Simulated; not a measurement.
# TaCuN2 under changes of volume

One of the cells (12.377 Å³/atom); the others are scaled copies at fixed shape and fractional positions:

```
Ta Cu N
1.0
     1.56800    0.90529    5.81267
    -1.56800    0.90529    5.81267
     0.00000   -1.81057    5.81267
Ta Cu N
1 1 2
Direct
  0.50000 0.50000 0.50000
  0.00000 0.00000 0.00000
  0.88100 0.88100 0.88100
  0.11900 0.11900 0.11900
```

* Program: an electronic-structure code
* Functional: PBEsol
* Potentials or basis: all-electron LAPW, scalar-relativistic
* Cutoff: 414 eV (chosen from the basis error)
* Basis error allowed: 0.002 eV/atom
* k mesh: 10 × 10 × 10
* Occupations: fermi-dirac, width 0.05 eV
* Spin: no spin polarisation

| volume (Å³/atom) | energy over the lowest point (meV/atom) | pressure (GPa) | gap on the mesh (eV) | largest force (eV/Å) |
| --- | --- | --- | --- | --- |
| 11.634 | 167.69 | 36.1 | 0.92 | 7.790 |
| 11.881 | 117.29 | 29.2 | 0.93 | 7.293 |
| 12.129 | 77.04 | 23.0 | 0.93 | 6.825 |
| 12.377 | 46.00 | 17.3 | 0.94 | 6.382 |
| 12.624 | ? | ? | ? | ? |
| 12.872 | 8.21 | 7.5 | 0.94 | 5.570 |
| 13.119 | 0.00 | 3.2 | 0.94 | 5.196 |

Task: What does the run at 12.624 Å³/atom give?

Result: Energy over the lowest point 23.31 meV/atom; pressure 12.2 GPa; gap on the mesh 0.94 eV; largest force 5.964 eV/Å.

Worked out: A Birch-Murnaghan fit of order 3 (a polynomial in V^(-2/3)) to the other rows has its minimum at 13.33 Å³/atom, just outside them, with B0 = V·E''(V) = 198 GPa and B' = 4.3 at fixed shape and positions, which overstates the stiffness. It gives 23.38 meV/atom at 12.624 Å³/atom, against the run's 23.31, and -dE/dV = 12.1 GPa, against 12.2. A straight line through the other rows of the gap, of slope 0.156 eV per unit of ln V, gives 0.94 eV, against the run's 0.94.

Energies are extrapolated to zero smearing.

Caveats: spin-orbit coupling is left out, which moves the levels of the heavy elements; forces of over 1 eV/Å show positions far from the minimum, so gaps and moduli don't describe the material at rest.

A mesh can miss the band edges.

Cost: 7 timed runs behind this (PBEsol single point; inputs of 4 atoms) needed 46 to 54 s of wall time each (median 49 s), on 2 threads of Intel Xeon Platinum 8488C (Sapphire Rapids). Launch command: `dft run input.yaml --threads 2 --pin off --max-ram 6144MiB --backend cpu --events-out ev --progress --plain --runs-dir out`. The hosts were shared, so the times are rough. The program was a development build.
